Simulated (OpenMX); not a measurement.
Crystal: CsH.

```
Cs H
1.0
     0.00000    3.18800    3.18800
     3.18800    0.00000    3.18800
     3.18800    3.18800    0.00000
Cs H
1 1
Direct
  0.00000 0.00000 0.00000
  0.50000 0.50000 0.50000
```

- Program: OpenMX 3.8.5
- Task: single point
- Functional: PBE
- Potentials or basis: OpenMX 2013 PBE set, Cs12.0-s3p2d2, H6.0-s2p1, grid cutoff 300 Ry
- k mesh: 7 × 7 × 7
- Occupations: fermi-dirac, width 0.05 eV
- Spin: no spin polarisation

On this cell: pressure 0.8 GPa; largest force zero by symmetry; band gap on the k mesh 2.49 eV, direct.

The same run follows on a disturbed copy (atoms moved at random, drawn with an rms of 0.05 Å):

```
Cs H
1.0
     0.00000    3.18800    3.18800
     3.18800    0.00000    3.18800
     3.18800    3.18800    0.00000
Cs H
1 1
Direct
  0.00209 0.00962 0.00221
  0.50240 0.49244 0.50701
```

Q: What does the disturbed cell give?

A: The energy moves by +0.6 meV/atom; pressure 0.8 GPa; largest force 0.038 eV/Å; band gap on the k mesh 2.49 eV, direct.

Forces on the atoms (eV/Å):
```
Cs  -0.022  0.010 -0.030
H    0.021 -0.009  0.029
```

Caveats: spin-orbit coupling is left out, which moves the levels of the heavy elements; an odd mesh through Γ misses points on the zone boundary, where band edges often lie; the basis of atomic orbitals isn't converged, which shifts pressures, moduli and gaps.

Time and hardware: of two timed runs behind this (PBE single point; inputs of 2 atoms), the shorter took 1.8 min of wall time and the longer 1.9 min, on one thread of Arm Neoverse V2. Launch command: `openmx CsH.dat -nt 1 > CsH.std`. The hosts were shared with other jobs.
